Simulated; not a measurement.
Input of a run:

input.yaml

```yaml
crystal:
  lattice:
    - [-2.4772904627, 2.4772904627, 3.6556712422]
    - [2.4772904627, -2.4772904627, 3.6556712422]
    - [2.4772904627, 2.4772904627, -3.6556712422]
  atoms:
    - { symbol: Si, position: [0.75, 0.25, 0.5] }
    - { symbol: Si, position: [0.0, 0.0, 0.0] }
    - { symbol: O, position: [0.875, 0.02821387, 0.65321387] }
    - { symbol: O, position: [0.77821387, 0.125, 0.15321387] }
    - { symbol: O, position: [0.97178613, 0.625, 0.84678613] }
    - { symbol: O, position: [0.375, 0.22178613, 0.34678613] }
hamiltonian:
  xc: lda
  pseudopotentials: { kind: paw }
kpoints:
  mp_grid: { grid: [8, 8, 8] }
scf:
  occupations: { method: fermi_dirac, width: 0.05 }
output:
  forces: true
  stress: true
  eigenvalues: true
relax:
  f_tol: 0.01
  max_steps: 40
  cell: { stress_tol: 0.05 }
```

Potentials or basis: built-in PAW.

Launch:

```console
$ dft run input.yaml --threads 2 --pin off --max-ram 5632MiB --backend cpu --events-out ev --progress --plain --runs-dir out
```

(1) Predict the space group after relaxing (to 0.05 Å).

(2) Predict the relaxed cell.

(3) What does it give for the band gap on the k mesh?

## Answers

(1) I-42d (No. 122).

(2) a = 5.046 Å, b = 5.046 Å, c = 5.046 Å, α = 121.42°, β = 121.42°, γ = 87.57°.

(3) 5.75 eV, direct.

Caveat: the plane-wave basis is chosen anew once the cell has moved, so the energies of steps on either side of that aren't comparable.

Run time: a run of the LDA cell relaxation behind this (6 atoms in its input) took 40 s of wall time on 2 threads of Arm Neoverse V1, with a peak memory of 0.38 GiB. The host was shared with other jobs. The program was a development build.
